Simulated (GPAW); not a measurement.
Something may be wrong with this GPAW 26.7.0 calculation of GaSb.

File run.py:

```python
import numpy as np
from ase.dft.bandgap import bandgap
from ase.io import read, write
from gpaw import GPAW, PW
from gpaw.response.df import DielectricFunction

atoms = read('GaSb.cif')

calc = GPAW(mode=PW(500),
            xc='LDA',
            kpts={'size': (4, 4, 4), 'gamma': True},
            occupations={'name': 'fermi-dirac', 'width': 0.05},
            nbands=18,
            convergence={'density': 1e-06},
            maxiter=100,
            txt='gpaw.txt')
atoms.calc = calc
energy = atoms.get_potential_energy()
calc.write('gs.gpw')
write('result.traj', atoms)
print(f'Energy: {energy:.6f} eV')
print('Fermi level:', round(calc.get_fermi_level(), 4), 'eV')
print(f'Gap: {bandgap(calc)[0]:.4f} eV, direct: {bandgap(calc, direct=True)[0]:.4f} eV')

dense = calc.fixed_density(kpts={'size': (5, 5, 5), 'gamma': True},
                           nbands=55, convergence={'bands': 49},
                           update_fermi_level=True, txt='dense.txt')
dense.write('dense.gpw', mode='all')

df = DielectricFunction('dense.gpw', frequencies={'type': 'nonlinear', 'domega0': 0.1, 'omega2': 10},
                        eta=2.0, ecut=50, nbands=49, txt='df.txt')
for i, q_c in enumerate([[0.2, 0.0, 0.0], [0.6, 0.0, 0.0]]):
    eels0, eels = df.get_eels_spectrum(xc='RPA', q_c=q_c, filename=f'eels_{i}.csv')
    q = np.linalg.norm(2 * np.pi * np.array(q_c) @ atoms.cell.reciprocal())
    print(f'|q| = {q:.4f} 1/A: loss peak at {df.get_frequencies()[eels.argmax()]:.3f} eV')
```

Contents of GaSb.cif:

```cif
data_GaSb
_cell_length_a 4.32607929
_cell_length_b 4.32607929
_cell_length_c 4.32607929
_cell_angle_alpha 60.00000000
_cell_angle_beta 60.00000000
_cell_angle_gamma 60.00000000
_space_group_name_H-M_alt 'P1'
_space_group_name_Hall 'P 1'
_space_group_IT_number 1
loop_
_space_group_symop_operation_xyz
'x,y,z'
loop_
_atom_site_label
_atom_site_type_symbol
_atom_site_symmetry_multiplicity
_atom_site_Wyckoff_symbol
_atom_site_fract_x
_atom_site_fract_y
_atom_site_fract_z
_atom_site_occupancy
Sb1 Sb 1 a 0.7501410000 0.7535130000 0.7504090000 1
Ga1 Ga 1 a 0.9997110000 0.0001660000 0.9983520000 1
```

Potentials or basis: the program's PAW data sets (release 1.2.1) made for this functional, pw.

Run with:

```console
$ OMP_NUM_THREADS=1 python run.py
```

gpaw.txt:

```text
__  _  _
 | _ |_)|_||  |
 |__||  | ||/\| - 26.7.0

Input parameters:
  mode=PW(ecut=500.0),
  convergence={'density': 1e-06},
  kpts=MonkhorstPack(size=(4, 4, 4), gamma=True),
  maxiter=100,
  nbands=18,
  occupations=Occupations(name='fermi-dirac', width=0.05),
  xc=XC(name='LDA')

Diagonalizing LCAO Hamiltonian
Converting LCAO to pw mode

       GaSb

Atoms  # Å, Bohr magnetons
|   | symbol |        x |        y |        z |    initial magnetic moments |
|---|--------|----------|----------|----------|-----------------------------|
| 0 |     Sb | 6.498212 | 3.760167 | 2.650616 | ( 0.0000,  0.0000,  0.0000) |
| 1 |     Ga | 6.484663 | 1.247395 | 3.526408 | ( 0.0000,  0.0000,  0.0000) |

Unit cell  # Å
| periodic |        x |        y |        z |  lengths |    angles |
|----------|----------|----------|----------|----------|-----------|
|      yes | 4.326079 | 0.000000 | 0.000000 | 4.326079 | 60.000000 |
[... 118 lines left out ...]

occupation numbers:
  Fermi-Dirac:
    width: 0.0500  # eV

poisson solver:
  ecut: 4000.0  # eV

xc functional:
  name: None

convergence criteria:
- Maximum integral of absolute [dens]ity change: 1e-06 electrons / valence electron
- Maximum [total energy] change in last 3 cyles: 0.0005 eV / valence electron
- Maximum integral of absolute [eigenst]ate change: 4e-08 eV^2 / valence electron
maximum number of iterations: 100

SCF iterations
|iter     | |      energy | eigst |  dens |
|---------|-|-------------|-------|-------|
|iter:   1| |   -8.847907 | +0.16 |       |
|iter:   2| |   -8.843092 | -2.06 | -1.26 |
|iter:   3| |   -8.769517 | -2.56 | -1.29 |
|iter:   4| |   -8.766503 | -3.27 | -1.86 |
|iter:   5| |   -8.766667c| -4.43 | -2.61 |
|iter:   6| |   -8.766718c| -5.23 | -3.02 |
|iter:   7| |   -8.766718c| -6.70 | -4.22 |
|iter:   8| |   -8.766718c| -7.79c| -4.76 |
|iter:   9| |   -8.766718c| -8.17c| -5.31 |
|iter:  10| |   -8.766718c| -8.75c| -5.83 |
|iter:  11| |   -8.766718c| -9.53c| -6.35c|

Converged in 11 steps
Energy contributions relative to reference atoms: (reference = -228940.492409)

Energy contributions:
  Kinetic:          11.294720
  Coulomb:          -9.821873
  Zero:              0.210208
  External:          0.000000
  Xc:              -10.448238
  Entropy:          -0.003070
  Spinorbit:         0.000000
  ----------------------------
  Free energy:      -8.768253
  Extrapolated:     -8.766718

dipole moment: (17.642441, -2.601073, 11.687639)  # |e|*Ang

Fermi level: 4.644
[... 26 lines left out ...]
# Writing to gs.gpw (mode='')
```

On the terminal:

```text
Energy: -8.766718 eV
Fermi level: 4.6443 eV
[... 1 line left out ...]
|q| = 0.3558 1/A: loss peak at 15.127 eV
|q| = 1.0673 1/A: loss peak at 19.872 eV
```

Q: How did it end, and where is the flaw?

A: The run converged. The input holds a flaw that was put in on purpose: broadening far too large. The program doesn't stop on it, so the numbers can't be trusted though the run ends normally.

The GPAW run behind this (2 atoms in its input) needed 3.1 min (wall time) on one thread of Arm Neoverse V1. The host was shared with other jobs.
